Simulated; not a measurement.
CaSi2: frozen-core PAW against all-electron methods

```yaml
crystal:
  lattice:
    - [3.85000, 0.00000, 0.00000]
    - [-1.92500, 3.33420, 0.00000]
    - [0.00000, 0.00000, 5.30400]
  atoms:
    - { symbol: Ca, position: [0.00000, 0.00000, 0.00000] }
    - { symbol: Si, position: [0.33333, 0.66667, 0.40000] }
    - { symbol: Si, position: [0.66667, 0.33333, 0.60000] }
```

Atoms are numbered in the order listed.

The cell comes from COD entry 1536814, which wasn't checked; take it as a given geometry. The listed cell was then made from it by scaling, straining or moving an atom.

All numbers are computed: DFT, LDA, PAW with the program's default frozen-core files, scalar-relativistic; DFT, LDA, all-electron PAW with datasets made for the crystal, scalar-relativistic; DFT, LDA, all-electron LAPW, scalar-relativistic.

For PAW: a Γ-centred 11×11×7 k mesh, Fermi–Dirac smearing of 0.08 eV, cutoff 420 eV, no spin polarisation; the PAW files were made with PBE, and the program remakes their frozen cores for this functional. The crystal-made all-electron datasets (AE datasets) take a cutoff of 220 eV at this cell. LAPW targets a basis error of 0.5 meV/atom. The runs share mesh, smearing and spin set-up. Plane-wave (PAW) pressures include the program's estimate of the Pulay term.

Stress and pressure are positive in compression.

```tsv
quantity	PAW	AE datasets	LAPW
pressure (GPa)	-5.42	-5.44	-5.44
stress xx (GPa)	-3.84	-3.85	-3.85
stress zz (GPa)	-8.58	-8.62	-8.62
force on Si2, z (eV/Å)	0.880	0.883	0.883
```

PAW's pressure differs from the LAPW value by +0.02 GPa.

Run times: 3 timed runs behind this (inputs of 3 atoms) needed 5.7 to 29 s of wall time each, on one thread of Arm Neoverse V1. Launch command: `dft run input.yaml --threads 1 --pin off --max-ram 4096MiB --backend cpu --events-out ev --progress --plain --runs-dir out`. The hosts were shared, so the times are rough. The program was a development build.
